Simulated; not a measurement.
# Gradients around a point defect in Li2Se with an Li vacancy

Defect: an Li vacancy, cell charge -1, 23 atoms; a supercell of Li2Se (antifluorite type, Fm-3m) built from a computed structure from the Materials Project (it need not be an observed phase), with all atoms left at the host's positions.

```cif
data_Li15Se8
_symmetry_space_group_name_H-M 'F-43m'
_symmetry_Int_Tables_number 216
_cell_length_a 11.9042
_cell_length_b 11.9042
_cell_length_c 11.9042
_cell_angle_alpha 90.000
_cell_angle_beta 90.000
_cell_angle_gamma 90.000
loop_
_atom_site_label
_atom_site_type_symbol
_atom_site_symmetry_multiplicity
_atom_site_Wyckoff_symbol
_atom_site_fract_x
_atom_site_fract_y
_atom_site_fract_z
Li1 Li 24 f 0.0000 0.7500 0.0000
Li7 Li 4 c 0.2500 0.2500 0.2500
Li8 Li 4 a 0.5000 0.0000 0.5000
Li9 Li 24 g 0.7500 0.0000 0.7500
Li15 Li 4 b 0.0000 0.5000 0.0000
Se16 Se 16 e 0.3750 0.1250 0.3750
Se19 Se 16 e 0.8750 0.8750 0.6250
```

One atom of each set is listed; the run and its k-mesh use a cell of 23 atoms with edges of 8.42, 8.42, 8.42 Å.

The vacancy sits at fractional position (0.7500, 0.7500, 0.7500).

All values are calculated (DFT, PBE, plane waves and PAW, scalar-relativistic, 420 eV cutoff, Γ-centred 3×3×3 k-points, Fermi–Dirac smearing 0.01 eV, cell charge -1), not measured.

Conventions: |V_zz| ≥ |V_yy| ≥ |V_xx|, η = (V_xx − V_yy)/V_zz, C_Q = eQV_zz/h.

Moments used: Q(7Li) = -40.10 mb. A dash for C_Q marks nuclei without such a moment.

(1) List the sites by distance from the defect with their parameters.

Results:

(1) The run is not spin-polarised.

```csv
site,atoms alike,distance (Å),to the next image (Å),V_zz (10²¹ V/m²),η,C_Q (MHz)
Se19,4,2.58,6.49,-6.77,0.00,–
Li9,6,2.98,6.65,0.036,0.30,-0.035
Li1,6,4.21,4.21,0.037,0.34,-0.035
Se16,4,4.94,4.94,1.70,0.00,–
Li8,1,5.15,5.15,0.00,–,0
Li15,1,5.15,5.15,0.00,–,0
Li7,1,5.95,5.95,0.00,–,0
```

In the pure host every site is cubic and has no gradient, so all of these come from the defect and its images; values under about 0.05 can also be numerical noise.

The defect repeats with the cell of 23 atoms, so it feels its images. Li1, Se16, Li8, Li15 and Li7 lie about as near to a second image as to the first, so V_zz and η there (zeros too) aren't those beside a lone defect. A uniform background compensates the cell's charge. The neighbours have not yet relaxed around the defect (largest force 0.38 eV/Å), and relaxing can change the values around it severalfold.

Timing: a run of the calculation behind this (23 atoms in its input) took 24 s (wall time) on one thread of Arm Neoverse V2. Launch command: `dft run input.yaml --threads 1 --pin off --max-ram 2560MiB --backend cpu --events-out ev --progress --plain --runs-dir out`. The machine was shared, so the time is rough. The program was a development build.
